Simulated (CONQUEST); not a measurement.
Crystal: BaLaMn2O6.

```
La Ba Mn O
1.0
     3.96470    0.00000    0.00000
     0.00000    3.96470    0.00000
     0.00000    0.00000    7.93105
La Ba Mn O
1 1 2 6
Cartesian
  0.0000 0.0000 3.9655
  0.0000 0.0000 0.0000
  1.9823 1.9823 5.9312
  1.9823 1.9823 1.9998
  1.9823 1.9823 3.9655
  1.9823 1.9823 0.0000
  0.0000 1.9823 5.7759
  1.9823 0.0000 5.7759
  0.0000 1.9823 2.1551
  1.9823 0.0000 2.1551
```

The cell comes from a database or a generator and needn't be the stable form of this composition.

| Quantity | Value |
| --- | --- |
| Program | CONQUEST 1.3 |
| Task | single point |
| Functional | PBE |
| Potentials or basis | PseudoDojo NC PBE, DZP, grid cutoff 150 Ha |
| k mesh | 5 × 5 × 3 |
| Occupations | fermi-dirac, width 0.05 eV |
| Spin | collinear spin, ferromagnetic start |
| Starting moments | [0.0, 0.0, 4.0, 4.0, 0.0, 0.0, 0.0, 0.0, 0.0, 0.0] μB |

On this cell: pressure -1.2 GPa; largest force 0.243 eV/Å; net moment 7.00 μB per cell; site moments La +0.00; Ba -0.02; Mn +3.51; O -0.02, +0.04, -0.00 μB; band gap on the k mesh none (metal or under the smearing width).

The same run follows on a disturbed copy (atoms moved at random, drawn with an rms of 0.05 Å):

```xyz
10
Lattice="3.9647 0.0000 0.0000 0.0000 3.9647 0.0000 0.0000 0.0000 7.9311" Properties=species:S:1:pos:R:3 pbc="T T T"
La    0.0054    3.9447    3.9655
Ba    0.0410    3.9502    7.8605
Mn    2.0619    1.8971    5.9067
Mn    1.9263    1.9534    1.9880
O     1.9742    1.9931    3.9286
O     2.0117    2.0061    7.9120
O     0.0211    1.9791    5.8021
O     2.0108    0.0609    5.7718
O     3.9592    1.9780    2.1843
O     1.9406    0.0029    2.1624
```

**Question.** What changes?

**Answer.** The energy (extrapolated to zero smearing) moves by +15.6 meV/atom; pressure -0.4 GPa; largest force 1.232 eV/Å; net moment 7.00 μB per cell; site moments La +0.00; Ba -0.02; Mn +3.47, +3.50; O -0.02, +0.04, +0.01, +0.03, -0.00 μB; band gap on the k mesh none (metal or under the smearing width).

Forces on the atoms (eV/Å):
```
La   0.037 -0.091 -0.476
Ba  -0.115 -0.018  0.545
Mn  -0.568  1.090  0.082
Mn   0.532  0.133 -0.046
O    0.109  0.098  0.648
O   -0.057 -0.170  0.037
O    0.112  0.078 -0.062
O   -0.022 -1.064  0.099
O   -0.172 -0.026 -0.447
O    0.124 -0.093 -0.378
```

Stress tensor (GPa, compression positive):
```
-0.67 -0.05 -0.18
-0.05  0.62 -0.16
-0.18 -0.16 -1.21
```

The forces don't sum to zero, so they hold noise of the program's grid.

Caveats: moments can come out somewhat high in this basis; the basis of atomic orbitals isn't converged, which shifts pressures, moduli and gaps; semilocal functionals often make such compounds metallic where correlation or magnetic order opens a gap, which also shifts bond lengths; only a ferromagnetic start was run, and an antiferromagnetic order may lie lower in energy.

Time and hardware: of two timed runs behind this (PBE single point), the shorter took 7.1 min of wall time and the longer 7.3 min, on one thread of Intel Xeon 6975P-C (Granite Rapids). Launch command: `OMP_NUM_THREADS=1 Conquest`. The hosts were shared, so the times are rough.
